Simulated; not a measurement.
The calculation used DFT PBE, scalar-relativistic, plane waves, PAW. All cells share a 420 eV cutoff and Γ-centred k meshes spaced at most about 0.3 Å⁻¹ (about 0.25 or finer for metals, 2π included). Spin is collinear in cells that carry moments; the others ran without spin or lost their moments.

Each guess is relaxed in cell and atoms at zero pressure, on a coarse mesh first where it starts far from rest and then on a converged one. The steps can't lower the symmetry of the start, but it can rise. Energies are static (0 K, no zero-point motion).

Two unrelaxed guesses for Sc₂Al:

A.

```
CELL_PARAMETERS angstrom
2.94624 0.00000 0.00000
-1.47312 2.55152 0.00000
0.00000 0.00000 13.97506
ATOMIC_POSITIONS crystal
Sc 0.33333 0.66667 0.75000
Sc 0.33333 0.66667 0.41667
Sc 0.66667 0.33333 0.25000
Sc 0.66667 0.33333 0.58333
Al 0.33333 0.66667 0.08333
Al 0.66667 0.33333 0.91667
```

B.

```
CELL_PARAMETERS angstrom
2.95328 0.00000 0.00000
-1.47664 2.55761 0.00000
0.00000 0.00000 13.90855
ATOMIC_POSITIONS crystal
Sc 0.33333 0.66667 0.50000
Sc 0.66667 0.33333 0.00000
Sc 0.66667 0.33333 0.33333
Sc 0.66667 0.33333 0.66667
Al 0.33333 0.66667 0.83333
Al 0.33333 0.66667 0.16667
```

Question: Which guess leads to the lower structure, and by how much?

Answer: B ends lower, by 37 meV/atom. A: P-3m1 at 17.5 Å³/atom → P-3m1 at 22.1 Å³/atom; B: P-6m2 at 17.5 Å³/atom → P-6m2 at 22.2 Å³/atom. Counting all near atoms (those within 1.25 times the shortest distance at each site), the end of A and the end of B both have Sc 12, Al 12. End of A. Conventional cell: a = 3.234 Å, c = 14.642 Å. Sc on its first site has 3 Al at 2.98 Å and 9 Sc at 3.23–3.25 Å; Sc on its second site is surrounded by 12 Sc at 3.21–3.25 Å; Al has 3 Al at 2.80 Å, 3 Sc at 2.98 Å and 6 Al at 3.23 Å. End of B. Conventional cell: a = 3.226 Å, c = 14.752 Å. Sc on a site of symmetry 3m is surrounded by 3 Al at 3.01 Å and 9 Sc at 3.23–3.24 Å; around Sc on a site of symmetry -6m2 lie 6 Al at 3.00 Å and 6 Sc at 3.23 Å; around Al lie 6 Sc at 3.00–3.01 Å and 6 Al at 3.23 Å; 1 more site not described.

Cells without such a test can be saddle points. Shaken at random and relaxed again, the end of A came back. Neither end is the lowest form computed: that has the Ni2In type, space group P6_3/mmc (No. 194), is reached from a Materials Project cell and lies 231 meV/atom below the better end. The magnetic state reached may not be the lowest. Some structure types and database cells were kept out of the candidates from the start, so a known form may be missing.
